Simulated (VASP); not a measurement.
Write the native input for VASP 6.6.1 that does the following.

```yaml
Task: density of states
Functional: PBE
Potentials_or_basis: VASP PAW PBE potentials, release 64 (La, Cu, Sb)
Cutoff: 520 eV
k_mesh: 8 × 8 × 4
Occupations: methfessel-paxton, width 0.1 eV
Spin: no spin polarisation
k_mesh_for_the_DOS: 12 × 12 × 6
Occupations_for_the_DOS: tetrahedron
Further_INCAR_settings: ALGO = Fast; EDIFF = 1e-06; NBANDS = 42
```

The system is LaCuSb2.

```
CELL_PARAMETERS angstrom
4.33895 0.00000 0.00000
0.00000 4.33895 0.00000
0.00000 0.00000 10.20999
ATOMIC_POSITIONS crystal
La 0.00000 0.50000 0.74758
La 0.50000 0.00000 0.25242
Cu 0.50000 0.50000 0.50000
Cu 0.00000 0.00000 0.50000
Sb 0.50000 0.50000 0.00000
Sb 0.00000 0.00000 0.00000
Sb 0.00000 0.50000 0.35211
Sb 0.50000 0.00000 0.64789
```

The cell is a database's computed one.

The input as run:

POSCAR

```
LaCuSb2                                 
1.0
    4.3389510942      0.0000000000     -0.0000000000
    0.0000000000      4.3389510942      0.0000000000
   -0.0000000000      0.0000000000     10.2099902326
  La              Cu              Sb            
     2     2     4
Direct
     0.0000000000000000    0.5000000000000000    0.7475845894613333
     0.5000000000000000    0.0000000000000000    0.2524154105386668
     0.5000000000000000    0.5000000000000000    0.5000000000000000
     0.0000000000000000    0.0000000000000000    0.5000000000000000
     0.5000000000000000    0.5000000000000000    0.0000000000000000
     0.0000000000000000    0.0000000000000000    0.0000000000000000
     1.0000000000000000    0.5000000000000000    0.3521108511547255
     0.5000000000000000    0.0000000000000000    0.6478891488452746
```

INCAR.step1

```
SYSTEM = LaCuSb2
  PREC = Accurate
  ENCUT = 520
  EDIFF = 1E-6
  ISMEAR = 1
  SIGMA = 0.1
  LREAL = .FALSE.
  LASPH = .TRUE.
  NELM = 80
  ALGO = Fast
  ISIF = 2
  LWAVE = .FALSE.
  LCHARG = .TRUE.
  LMAXMIX = 6
  GGA = PE
  NBANDS = 42
  KPAR = 4
```

KPOINTS.step1

```
regular mesh
0
G
  8 8 4
  0 0 0
```

INCAR.step2

```
SYSTEM = LaCuSb2
  PREC = Accurate
  ENCUT = 520
  EDIFF = 1E-6
  ISMEAR = -5
  SIGMA = 0.1
  LREAL = .FALSE.
  LASPH = .TRUE.
  NELM = 80
  ALGO = Fast
  ISIF = 2
  LWAVE = .FALSE.
  LCHARG = .FALSE.
  LMAXMIX = 6
  GGA = PE
  LORBIT = 11
  NBANDS = 42
  KPAR = 4
  NEDOS = 1001
  ICHARG = 11
```

KPOINTS.step2

```
regular mesh
0
G
  12 12 6
  0 0 0
```

Potentials or basis: VASP PAW PBE potentials, release 64 (La, Cu, Sb).

Run with:

```sh
$ cat potpaw_PBE.64/La/POTCAR potpaw_PBE.64/Cu/POTCAR potpaw_PBE.64/Sb/POTCAR > POTCAR
$ cp INCAR.step1 INCAR
$ cp KPOINTS.step1 KPOINTS
$ mpirun -np 4 vasp_std > vasp.out
$ cp INCAR.step2 INCAR
$ cp KPOINTS.step2 KPOINTS
$ mpirun -np 4 vasp_std > vasp.out
```

Results of the run:

```json
{"Valence electrons inside the program's atomic spheres": "La 8.57; Cu 9.97; Sb 2.44, 2.54"}
```

Run time: 15 min on 4 MPI ranks on Intel(R) Xeon(R) 6975P-C (Granite Rapids), on a shared host, peak memory 0.91 GiB a rank.
